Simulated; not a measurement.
Density of states of a Li3ClO cell (a random packing after short dynamics, relaxed), per eV and atom, broadened by Gaussian smearing of width 0.1 eV and averaged over bins of 0.4 eV, from 8 eV under the Fermi level at most up to where the solved bands end.

The calculation used DFT PBE, scalar-relativistic, plane waves, PAW.

Settings: cutoff 420 eV, Γ-centred mesh 3×3×3 on the computed 20-atom cell, Gaussian smearing of 0.02 eV; no spin polarisation.

```xyz
20
Lattice="7.3651 -0.9170 -0.2493 -0.9655 6.1524 -0.6240 -0.2567 -0.6288 6.1096" Properties=species:S:1:pos:R:3 pbc="T T T"
Li    3.7829    1.7954    3.3267
Li    4.0373    4.3235    1.7555
Li    2.3430    2.0509    0.9901
Li    2.5359    4.4550    5.1958
Li   -0.3828    3.0392    5.5324
Li    4.5177    3.1175   -0.1869
Li    5.6968    0.2354    4.0161
Li    1.0324   -0.0808    4.2521
Li    5.0438    0.8181    0.9770
Li    6.9576   -0.7420    1.6664
Li    5.2572    4.0881    4.5559
Li    5.7377    2.8821    2.6135
Cl    1.5685   -0.2520    0.4760
Cl    1.8066    2.2224    4.7663
Cl    0.0218    2.6210    1.5935
Cl    3.3537   -0.6508    3.6488
O     4.0850    2.3533    1.5301
O     4.4085    5.1323   -0.0208
O     5.3666    2.0736    4.3898
O     5.6900    4.8524    2.8389
```

| E − E_F (eV) | total | Cl 3p | O 2p | Li 2s | O 2s |
| --- | --- | --- | --- | --- | --- |
| -5.95 | 0.194 | 0.174 | 0.002 | 0.015 | 0.000 |
| -5.55 | 0.479 | 0.422 | 0.012 | 0.036 | 0.001 |
| -5.15 | 0.617 | 0.542 | 0.026 | 0.038 | 0.002 |
| -4.75 | 0.573 | 0.498 | 0.034 | 0.029 | 0.001 |
| -4.35 | 0.679 | 0.601 | 0.042 | 0.023 | 0.001 |
| -3.95 | 0.443 | 0.403 | 0.025 | 0.009 | 0.000 |
| -3.55 | 0.348 | 0.048 | 0.264 | 0.023 | 0.001 |
| -3.15 | 0.653 | 0.066 | 0.530 | 0.034 | 0.001 |
| -2.75 | 1.071 | 0.066 | 0.932 | 0.038 | 0.001 |
| -2.35 | 0.898 | 0.033 | 0.822 | 0.017 | 0.001 |
| -1.95 | 0.044 | 0.001 | 0.041 | 0.000 | 0.000 |
| -1.55 | 0.000 | 0.000 | 0.000 | 0.000 | 0.000 |
| -1.15 | 0.000 | 0.000 | 0.000 | 0.000 | 0.000 |
| -0.75 | 0.000 | 0.000 | 0.000 | 0.000 | 0.000 |
| -0.35 | 0.000 | 0.000 | 0.000 | 0.000 | 0.000 |
| 0.05 | 0.000 | 0.000 | 0.000 | 0.000 | 0.000 |
| 0.45 | 0.000 | 0.000 | 0.000 | 0.000 | 0.000 |
| 0.85 | 0.000 | 0.000 | 0.000 | 0.000 | 0.000 |
| 1.25 | 0.000 | 0.000 | 0.000 | 0.000 | 0.000 |
| 1.65 | 0.000 | 0.000 | 0.000 | 0.000 | 0.000 |
| 2.05 | 0.008 | 0.000 | 0.000 | 0.005 | 0.001 |
| 2.45 | 0.007 | 0.000 | 0.000 | 0.004 | 0.001 |
| 2.85 | 0.096 | 0.003 | 0.005 | 0.048 | 0.007 |
| 3.25 | 0.234 | 0.008 | 0.013 | 0.105 | 0.009 |
| 3.65 | 0.378 | 0.011 | 0.020 | 0.163 | 0.010 |
| 4.05 | 0.311 | 0.009 | 0.016 | 0.127 | 0.009 |
| 4.45 | 0.392 | 0.011 | 0.016 | 0.157 | 0.011 |
| 4.85 | 0.340 | 0.009 | 0.014 | 0.129 | 0.006 |

The columns after the total are the largest Löwdin projections on the valence shells of the potentials, so they needn't add up, and the weight of a shell that a potential lacks goes to other orbitals. The cell has a gap on the mesh of 4.34 eV.

An odd mesh misses points on the zone edge, so a gap read on it can be too wide.

Cost: 2 runs of about 2.5 core-minutes in all (earlier runs that led there not counted), on Intel Xeon Platinum 8488C (Sapphire Rapids) (shared hosts).